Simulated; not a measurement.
Crystal: CaMn2As2.

```
As Mn Ca
1.0
     4.00034    0.00000    0.00000
    -2.00017    3.46439    0.00000
     0.00000    0.00000    6.99554
As Mn Ca
2 2 1
Direct
  0.33333 0.66667 0.27090
  0.66667 0.33333 0.72910
  0.66667 0.33333 0.38413
  0.33333 0.66667 0.61587
  0.00000 0.00000 0.00000
```

The cell is a database's computed one.

```yaml
Program: an electronic-structure code
Task: relaxation of cell and atoms
Functional: PBEsol
Dispersion: D3(BJ)
Potentials_or_basis: built-in PAW
Cutoff: "420 eV (not typed: the program's choice for these potentials)"
k_mesh: 8 × 8 × 4
Occupations: fermi-dirac, width 0.05 eV
Spin: collinear spin, ferromagnetic start
Starting_moments: "[0.0, 0.0, 4.0, 4.0, 0.0] μB"
```

At the start: volume 19.39 Å³/atom.

Q: How do energy, volume and symmetry change on relaxing?

A: It ends after 6 steps and the volume is 17.36 Å³/atom (-10.5 %); space group P-3m1 (No. 164, to 0.05 Å); moment 4.16 μB per cell.

The path:
| step | energy change (eV) | largest force (eV/Å) | volume (Å³) |
| --- | --- | --- | --- |
| 1 | 0.0000 | 0.3045 | 96.95 |
| 2 | -0.2290 | 0.5604 | 87.66 |
| 3 | -0.2598 | 0.2875 | 85.99 |
| 4 | -0.2693 | 0.0253 | 86.97 |
| 5 | -0.2694 | 0.0014 | 86.82 |
| 6 | -0.2682 | 0.0015 | 86.82 |

Final structure:
```cif
data_structure
_symmetry_space_group_name_H-M 'P 1'
_symmetry_Int_Tables_number 1
_cell_length_a 3.8361
_cell_length_b 3.8361
_cell_length_c 6.8121
_cell_angle_alpha 90.000
_cell_angle_beta 90.000
_cell_angle_gamma 120.000
_cell_volume 86.82
loop_
_atom_site_label
_atom_site_type_symbol
_atom_site_fract_x
_atom_site_fract_y
_atom_site_fract_z
_atom_site_occupancy
As1 As 0.33333 0.66667 0.26873 1
As2 As 0.66667 0.33333 0.73127 1
Mn1 Mn 0.66667 0.33333 0.38740 1
Mn2 Mn 0.33333 0.66667 0.61260 1
Ca1 Ca 0.00000 0.00000 0.00000 1
```

Caveat: the plane-wave basis is chosen anew once the cell has moved, so the energies of steps on either side of that aren't comparable; only a ferromagnetic start was run, and an antiferromagnetic order may lie lower in energy; the PAW data sets come from PBE, with cores solved anew for the run's functional, which leaves a small shift of forces and pressure.

Timing: the PBEsol+D3(BJ) cell relaxation behind this (5 atoms in its input) needed 40 s on 2 threads of Intel Xeon 6975P-C (Granite Rapids), with a peak memory of 0.62 GiB. Launch command: `dft run input.yaml --threads 2 --pin off --max-ram 5632MiB --backend cpu --events-out ev --progress --plain --runs-dir out`. The host was shared, so the time is rough. The program was a development build.
